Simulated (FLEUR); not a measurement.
## SmS under changes of volume

One of the cells (25.412 Å³/atom); the others are scaled copies at fixed shape and fractional positions:

```xyz
2
Lattice="0.0000 2.9400 2.9400 2.9400 0.0000 2.9400 2.9400 2.9400 0.0000" Properties=species:S:1:pos:R:3 pbc="T T T"
Sm    2.9400    2.9400    2.9400
S     0.0000    0.0000    0.0000
```

* Program: FLEUR MaX-R8.1 (later development tree)
* Functional: r2SCAN
* Potentials or basis: all-electron
* Basis: FLAPW
* Kmax: 4.58 1/bohr
* k mesh: 8 × 8 × 8
* Occupations: fermi-dirac, width 0.05 eV
* Spin: collinear spin, ferromagnetic start
* Starting moments: [5.001, 0.0] μB

```csv
volume (Å³/atom),energy over the lowest point (meV/atom),moment (μB per cell)
23.887,6.44,5.87
24.396,0.11,5.88
25.412,0.00,5.91
26.429,?,?
26.937,22.44,5.95
```

Q: What does the run at 26.429 Å³/atom give?

A: Energy over the lowest point 12.27 meV/atom; moment 5.94 μB per cell.

Worked out: A Birch-Murnaghan fit of order 2 (a polynomial in V^(-2/3)) to the other rows has its minimum at 24.93 Å³/atom with B0 = V·E''(V) = 55 GPa. It gives 12.23 meV/atom at 26.429 Å³/atom, against the run's 12.27. A straight line through the other rows of the moment, of slope 0.0267 μB per Å³/atom, gives 5.94 μB, against the run's 5.94.

Energies are extrapolated to zero smearing.

Caveats: the magnetic or orbital state may not be the lowest; the meta-GGA is that of a development version, with a GGA for the radial functions and cores and without core tails; without U or exact exchange the f levels are misplaced, which can close gaps and shift moments and volumes.

Cost: 5 timed runs behind this (r2SCAN equation of state; inputs of 2 atoms) needed 4.4 to 5.8 min of wall time each (median 4.8 min), on one thread of Arm Neoverse V2. Launch command: `inpgen -f crystal.txt -profile fastHighL; fleur_MPI`. The hosts were shared with other jobs, which can slow a run.
